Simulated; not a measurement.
# Polymorphs of CoBi₃

All numbers below come from DFT PBE, scalar-relativistic, plane waves, PAW. Settings: cutoff 420 eV, Γ-centred meshes no coarser than 0.19 Å⁻¹ for metals and 0.3 Å⁻¹ for insulators (2π included), Gaussian smearing.

Temperature and zero-point effects are left out. Larger cells and other orderings weren't all tried, so the list isn't exhaustive. The k mesh leaves about 4 meV/atom of noise in metals. Spin–orbit coupling is left out. Magnetic atoms first started from parallel or listed moments, and other orders weren't tried. A dash marks a run without spin. The functional can misorder magnetic and non-magnetic phases.

| # | started from | space group | atoms | V (Å³/atom) | ΔE (meV/atom) | gap on mesh (eV) | net m per atom / largest site m (μB) |
| --- | --- | --- | --- | --- | --- | --- | --- |
| 1 | database cell | Pnma (No. 62) | 16 | 26.9 | 0 | 0.00 | - |
| 2 | Cu3Au (L1_2) type | Pm-3m (No. 221) | 4 | 26.8 | 568 | 0.00 | 0.37 / 1.69 |
| 3 | BiF3 (D0_3) type | Fm-3m (No. 225) | 4 | 26.5 | 578 | 0.00 | 0.40 / 1.77 |

The lowest structure: Space group Pnma (No. 62), orthorhombic, a = 8.926 Å, b = 4.090 Å, c = 11.794 Å. Co has 2 Co at 2.64 Å and 7 Bi at 2.70–2.78 Å; Bi on Wyckoff site c (4 atoms of the primitive cell) has 3 Co at 2.72–2.78 Å; Bi on Wyckoff site c (4 atoms of the primitive cell) is coordinated by 3 Co at 2.70–2.77 Å; Bi on Wyckoff site c (4 atoms of the primitive cell) has 1 Co at 2.70 Å. Its energy against the elements is 0.04 eV/atom, so it is unstable even against them. Energies over the elements count from the lowest elemental structures computed at the same level, with no empirical corrections.

```xyz
16
Lattice="8.9258 0.0000 0.0000 0.0000 4.0903 0.0000 0.0000 0.0000 11.7938" Properties=species:S:1:pos:R:3 pbc="T T T"
Co    0.8022    1.0226    5.6543
Co    5.2651    1.0226    0.2427
Co    8.1237    3.0677    6.1396
Co    3.6608    3.0677   11.5512
Bi    3.6665    1.0226    9.7564
Bi    8.1294    1.0226    7.9343
Bi    5.2593    3.0677    2.0374
Bi    0.7964    3.0677    3.8595
Bi    2.6766    1.0226    1.2187
Bi    7.1395    1.0226    4.6783
Bi    6.2493    3.0677   10.5752
Bi    1.7864    3.0677    7.1156
Bi    3.3709    1.0226    4.8139
Bi    7.8338    1.0226    1.0831
Bi    5.5549    3.0677    6.9800
Bi    1.0920    3.0677   10.7108
```

The second: Space group Pm-3m (No. 221), cubic, a = 4.749 Å. Bi is coordinated by 4 Co at 3.36 Å and 8 Bi at 3.36 Å; around Co lie 12 Bi at 3.36 Å.

Timing: 8 of the runs behind this (inputs of 2 to 16 atoms) took 23 s to 5.2 min of wall time each (median 69 s), on 1 to 4 threads of various Arm Neoverse and Intel Xeon processors (where recorded). Launch command of the longest: `dft run input.yaml --threads 4 --pin off --max-ram 10240MiB --backend cpu --events-out ev --progress --plain --runs-dir out`. Some hosts were shared with other jobs. The program was a development build.
